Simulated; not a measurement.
## Mo2N: the effect of Hubbard term

Crystal: Mo2N.

```
Mo N
1.0
    -2.10000    2.10000    4.00000
     2.10000   -2.10000    4.00000
     2.10000    2.10000   -4.00000
Mo N
4 2
Cartesian
  0.0000 0.0000 5.9360
  2.1000 0.0000 3.9360
  2.1000 0.0000 0.0640
  0.0000 0.0000 2.0640
  0.0000 2.1000 2.0000
  0.0000 0.0000 0.0000
```

Alike in all runs:

| Property | Result |
| --- | --- |
| Program | unnamed code |
| Task | projected density of states |
| Functional | r2SCAN |
| Potentials or basis | built-in PAW |
| Cutoff | 500 eV (not typed: the program's choice for these potentials) |
| k mesh | 9 × 9 × 9 |
| Occupations | fermi-dirac, width 0.05 eV |
| Spin | no spin polarisation |
| Hubbard projectors | ortho-atomic (the default) |
| Double counting | fll (the default) |

Problem. One run gave: pressure 10.0 GPa; largest force 1.09 eV/Å. Which Hubbard term did it use?
A. none
B. Mo d U = 3 eV
C. Mo d U = 4 eV
D. Mo d U = 1 eV
E. Mo d U = 5 eV

Solution. E.

```tsv
Hubbard term	pressure (GPa)	largest force (eV/Å)
none	7.7	0.52
Mo d U = 1 eV	7.8	0.60
Mo d U = 2 eV	8.0	0.68
Mo d U = 3 eV	8.4	0.79
Mo d U = 4 eV	8.9	0.92
Mo d U = 5 eV	10.0	1.09
Mo d U = 6 eV	12.9	1.37
Mo d U = 8 eV	37.4	2.27
```

Caveats: the PAW data sets come from PBE, with cores solved anew for the run's functional, which leaves a small shift of forces and pressure; U without spin polarisation on a metal has little footing (some runs); forces of over 1 eV/Å show positions far from the minimum, so gaps and moduli don't describe the material at rest (some runs); the pressure on the cell as given is tens of GPa (some runs).

Runs at the PBE level aren't shown here.

Cost: 8 timed runs behind this (inputs of 6 atoms) took 49 s to 3.3 min of wall time each (median 57 s), on 2 threads of Arm Neoverse V1. Launch command: `dft run input.yaml --threads 2 --pin off --max-ram 5632MiB --backend cpu --events-out ev --progress --plain --runs-dir out`. The hosts were shared, and the program was a development build.
